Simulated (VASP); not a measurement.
A run of VASP 6.6.1 is set up as follows.

File INCAR:

```
PREC = Accurate
ENCUT = 520
EDIFF = 1E-6
ISMEAR = 0
SIGMA = 0.02
LREAL = F
LASPH = T
NELM = 100
ALGO = Normal
ISIF = 2
LWAVE = F
LCHARG = F
GGA = PE
NBANDS = 20
```

KPOINTS

```
Automatic mesh
0
Gamma
  9 9 4
```

POSCAR

```
SnSeS
1.0
    3.8904561319      0.0000000000      0.0000000000
   -1.9452280659      3.3692338425      0.0000000000
    0.0000000000      0.0000000000      6.5844748363
Sn Se S
1 1 1
Direct
    0.3333333300      0.6666666700      0.0076460600
    0.0000000000      0.0000000000      0.7577104000
    0.6666666700      0.3333333300      0.2346445400
```

Potentials or basis: VASP PAW PBE potentials, release 64 (Sn_d, Se, S).

Command:

```console
$ cat potpaw_PBE.64/Sn_d/POTCAR potpaw_PBE.64/Se/POTCAR potpaw_PBE.64/S/POTCAR > POTCAR
$ mpirun -np 1 vasp_std > vasp.out
```

Q: Estimate the pressure.

A: -3.7 GPa.

Q: Estimate the band gap on the k mesh.

A: 0.86 eV, indirect (least direct gap 0.97 eV).

Q: Estimate the largest force.

A: 0.579 eV/Å.

Stress tensor (GPa, compression positive):
```
-3.97  0.00  0.00
 0.00 -3.97  0.00
 0.00  0.00 -3.16
```

Caveat: spin-orbit coupling is left out, which moves the levels of the heavy elements; an odd mesh through Γ misses points on the zone boundary, where band edges often lie; this functional lacks dispersion, which binds the layers, so the pressure and a relaxed spacing across them are unreliable.

Timing: the PBE single point behind this (3 atoms in its input) took 61 s on one MPI rank of Intel Xeon Platinum 8488C (Sapphire Rapids). The host was shared with other jobs, which can slow a run.
